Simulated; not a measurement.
## Cu under changes of volume

One of the cells (11.458 Å³/atom); the others are scaled copies at fixed shape and fractional positions:

```
Cu
1.0
    -1.44279    1.44279    1.37608
     1.44279   -1.44279    1.37608
     1.44279    1.44279   -1.37608
Cu
1
Cartesian
  0.0000 0.0000 0.0000
```

This isn't the form of Cu at room conditions, which is fcc.

```yaml
Program: an electronic-structure code
Functional: r2SCAN
Potentials_or_basis: all-electron LAPW, scalar-relativistic
Cutoff: 322 eV (chosen from the basis error)
Basis_error_allowed: 0.001 eV/atom
k_mesh: 13 × 13 × 13
Occupations: fermi-dirac, width 0.05 eV
Spin: no spin polarisation
```

```tsv
volume (Å³/atom)	energy over the lowest point (meV/atom)	pressure (GPa)
10.771	?	?
11.000	10.55	7.5
11.229	2.68	3.6
11.458	0.00	0.2
11.687	1.93	-2.8
11.916	7.91	-5.5
12.146	17.51	-7.8
```

Problem. What does the run at 10.771 Å³/atom give?

Solution. Energy over the lowest point 24.27 meV/atom; pressure 11.8 GPa.

Worked out: A Birch-Murnaghan fit of order 3 (a polynomial in V^(-2/3)) to the other rows has its minimum at 11.47 Å³/atom with B0 = V·E''(V) = 160 GPa and B' = 5.3 at fixed shape and positions, which overstates the stiffness. It gives 24.33 meV/atom at 10.771 Å³/atom, against the run's 24.27, and -dE/dV = 11.9 GPa, against 11.8.

Energies are extrapolated to zero smearing.

Time and hardware: 7 timed runs behind this (r2SCAN single point) took 14 to 15 s of wall time each (median 14 s), on one thread of Arm Neoverse V1. Launch command: `dft run input.yaml --threads 1 --pin off --max-ram 3072MiB --backend cpu --events-out ev --progress --plain --runs-dir out`. The hosts were shared, so the times are rough. The program was a development build.
